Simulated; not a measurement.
# How much do the gradients of SO3 with phosphorus replacing S depend on the method?

Cell: a supercell of SO3 (space group P2_1/c) built from an entry of the Crystallography Open Database (COD), with the ions relaxed around the defect (PBE).

```yaml
crystal:
  lattice:
    - [12.40000, 0.00000, 0.00000]
    - [0.00000, 8.12000, 0.00000]
    - [-3.15824, 0.00000, 8.75795]
  atoms:
    - { symbol: P, position: [0.09865, 0.01451, 0.29989] }
    - { symbol: S, position: [0.08731, 0.51441, 0.29522] }
    - { symbol: S, position: [0.58832, 0.01831, 0.28963] }
    - { symbol: S, position: [0.59022, 0.52021, 0.28916] }
    - { symbol: S, position: [0.41018, 0.27027, 0.20726] }
    - { symbol: S, position: [0.40873, 0.76789, 0.20550] }
    - { symbol: S, position: [0.91267, 0.25899, 0.20274] }
    - { symbol: S, position: [0.91254, 0.77000, 0.21496] }
    - { symbol: S, position: [0.41034, 0.48408, 0.70240] }
    - { symbol: S, position: [0.40882, 0.98133, 0.70281] }
    - { symbol: S, position: [0.90961, 0.48404, 0.70805] }
    - { symbol: S, position: [0.91107, 0.98465, 0.70885] }
    - { symbol: S, position: [0.08953, 0.23532, 0.79344] }
    - { symbol: S, position: [0.08916, 0.73335, 0.79655] }
    - { symbol: S, position: [0.58818, 0.23199, 0.79104] }
    - { symbol: S, position: [0.59011, 0.73398, 0.79512] }
    - { symbol: O, position: [0.00195, 0.14257, 0.17017] }
    - { symbol: O, position: [0.00126, 0.63771, 0.17133] }
    - { symbol: O, position: [0.50059, 0.14394, 0.16531] }
    - { symbol: O, position: [0.50135, 0.64399, 0.16463] }
    - { symbol: O, position: [0.49986, 0.39450, 0.33128] }
    - { symbol: O, position: [0.49684, 0.89372, 0.33011] }
    - { symbol: O, position: [0.99726, 0.39037, 0.33197] }
    - { symbol: O, position: [0.99819, 0.88621, 0.33325] }
    - { symbol: O, position: [0.49713, 0.35777, 0.82947] }
    - { symbol: O, position: [0.49820, 0.85842, 0.83218] }
    - { symbol: O, position: [0.99722, 0.35918, 0.83331] }
    - { symbol: O, position: [0.99854, 0.86000, 0.83518] }
    - { symbol: O, position: [0.00178, 0.10940, 0.66841] }
    - { symbol: O, position: [0.00040, 0.61010, 0.66924] }
    - { symbol: O, position: [0.50008, 0.10759, 0.66433] }
    - { symbol: O, position: [0.50320, 0.60892, 0.66693] }
    - { symbol: O, position: [0.14839, 0.10251, 0.44556] }
    - { symbol: O, position: [0.14134, 0.59675, 0.43686] }
    - { symbol: O, position: [0.64196, 0.10159, 0.43011] }
    - { symbol: O, position: [0.64353, 0.60472, 0.42907] }
    - { symbol: O, position: [0.35703, 0.35442, 0.06710] }
    - { symbol: O, position: [0.35561, 0.85127, 0.06510] }
    - { symbol: O, position: [0.85656, 0.34829, 0.06530] }
    - { symbol: O, position: [0.85759, 0.84795, 0.07102] }
    - { symbol: O, position: [0.35943, 0.40016, 0.56193] }
    - { symbol: O, position: [0.35936, 0.89310, 0.56456] }
    - { symbol: O, position: [0.85673, 0.39969, 0.56794] }
    - { symbol: O, position: [0.85760, 0.89939, 0.56945] }
    - { symbol: O, position: [0.14326, 0.15094, 0.93317] }
    - { symbol: O, position: [0.14066, 0.64669, 0.93557] }
    - { symbol: O, position: [0.64004, 0.14699, 0.93082] }
    - { symbol: O, position: [0.64129, 0.64799, 0.93447] }
    - { symbol: O, position: [0.14826, 0.43274, 0.21067] }
    - { symbol: O, position: [0.15435, 0.92646, 0.20601] }
    - { symbol: O, position: [0.64656, 0.43447, 0.20206] }
    - { symbol: O, position: [0.64464, 0.93307, 0.20218] }
    - { symbol: O, position: [0.35423, 0.18585, 0.29538] }
    - { symbol: O, position: [0.35388, 0.68038, 0.29320] }
    - { symbol: O, position: [0.85139, 0.18084, 0.28916] }
    - { symbol: O, position: [0.85060, 0.68141, 0.29455] }
    - { symbol: O, position: [0.35054, 0.06538, 0.78852] }
    - { symbol: O, position: [0.35196, 0.56771, 0.78837] }
    - { symbol: O, position: [0.85307, 0.06975, 0.79454] }
    - { symbol: O, position: [0.85120, 0.56825, 0.79372] }
    - { symbol: O, position: [0.14619, 0.32228, 0.70741] }
    - { symbol: O, position: [0.14834, 0.81715, 0.71171] }
    - { symbol: O, position: [0.64632, 0.31575, 0.70481] }
    - { symbol: O, position: [0.64881, 0.81836, 0.70992] }
```

Sites (sets of like atoms) are named by element and the number of their first atom in this list.

First run. Level of theory: DFT, PBE, plane waves and PAW, scalar-relativistic, 420 eV cutoff, Γ-centred 2×3×2 k-points, Fermi–Dirac smearing 0.01 eV, cell charge -1.

```json
{"site": "P", "atom": "1", "V_zz (10²¹ V/m²)": "-12.67", "η": "0.27"}
{"site": "S2", "atom": "2", "V_zz (10²¹ V/m²)": "-8.48", "η": "0.46"}
{"site": "S4", "atom": "4", "V_zz (10²¹ V/m²)": "-9.61", "η": "0.40"}
{"site": "S5", "atom": "5", "V_zz (10²¹ V/m²)": "-9.77", "η": "0.38"}
{"site": "S6", "atom": "6", "V_zz (10²¹ V/m²)": "-9.85", "η": "0.38"}
{"site": "S7", "atom": "7", "V_zz (10²¹ V/m²)": "-8.01", "η": "0.70"}
{"site": "S8", "atom": "8", "V_zz (10²¹ V/m²)": "-8.01", "η": "0.71"}
{"site": "S9", "atom": "9", "V_zz (10²¹ V/m²)": "-9.71", "η": "0.39"}
{"site": "S10", "atom": "10", "V_zz (10²¹ V/m²)": "-9.89", "η": "0.38"}
{"site": "S13", "atom": "13", "V_zz (10²¹ V/m²)": "-9.60", "η": "0.40"}
{"site": "S16", "atom": "16", "V_zz (10²¹ V/m²)": "-9.61", "η": "0.41"}
{"site": "O33", "atom": "33", "V_zz (10²¹ V/m²)": "7.76", "η": "0.18"}
{"site": "O50", "atom": "50", "V_zz (10²¹ V/m²)": "7.76", "η": "0.16"}
{"site": "O57", "atom": "57", "V_zz (10²¹ V/m²)": "11.74", "η": "0.11"}
```

Second run. The same atoms and settings, except that the functional is r2SCAN and the cutoff is 500 eV.

Question: Given the first result, estimate the second.

Answer: 

```json
{"site": "P", "atom": "1", "V_zz": "-13.41", "η": "0.29", "change of V_zz": "-0.74"}
{"site": "S2", "atom": "2", "V_zz": "-9.20", "η": "0.47", "change of V_zz": "-0.72"}
{"site": "S4", "atom": "4", "V_zz": "-10.44", "η": "0.41", "change of V_zz": "-0.83"}
{"site": "S5", "atom": "5", "V_zz": "-10.62", "η": "0.39", "change of V_zz": "-0.85"}
{"site": "S6", "atom": "6", "V_zz": "-10.71", "η": "0.39", "change of V_zz": "-0.86"}
{"site": "S7", "atom": "7", "V_zz": "-8.70", "η": "0.72", "change of V_zz": "-0.69"}
{"site": "S8", "atom": "8", "V_zz": "-8.70", "η": "0.72", "change of V_zz": "-0.69"}
{"site": "S9", "atom": "9", "V_zz": "-10.56", "η": "0.40", "change of V_zz": "-0.85"}
{"site": "S10", "atom": "10", "V_zz": "-10.75", "η": "0.39", "change of V_zz": "-0.86"}
{"site": "S13", "atom": "13", "V_zz": "-10.43", "η": "0.41", "change of V_zz": "-0.83"}
{"site": "S16", "atom": "16", "V_zz": "-10.43", "η": "0.42", "change of V_zz": "-0.82"}
{"site": "O33", "atom": "33", "V_zz": "7.93", "η": "0.19", "change of V_zz": "+0.17"}
{"site": "O50", "atom": "50", "V_zz": "7.93", "η": "0.15", "change of V_zz": "+0.17"}
{"site": "O57", "atom": "57", "V_zz": "12.22", "η": "0.11", "change of V_zz": "+0.48"}
```

The largest change of V_zz is on S10, from -9.89 to -10.75. In per cent, |V_zz| changes by +6 on P, +8 to +9 on S, +2 to +4 on O (all sites that start above 0.5). The table leaves out 50 of the 64 sites, with |V_zz| up to 17.75; their tensors move by 0.83 at most along any direction. The statements above cover all sites.

The defect repeats with the cell of 64 atoms, so it feels its images: sites between two images don't show the values beside a lone defect, and zeros or small values of η there can come from the images' arrangement. O and S carry a gradient in the pure host already, so the values there aren't the defect's effect alone. A uniform background compensates the cell's charge.

Time and hardware: of two timed runs behind this (inputs of 64 atoms), the shorter needed 3.3 min of wall time and the longer 7.3 min, on 4 threads of Intel Xeon Platinum 8259CL (Skylake/Cascade Lake). Launch command: `dft run input.yaml --threads 4 --pin off --max-ram 8192MiB --backend cpu --events-out ev --progress --plain --runs-dir out`. The machines were shared with other jobs. The program was a development build.
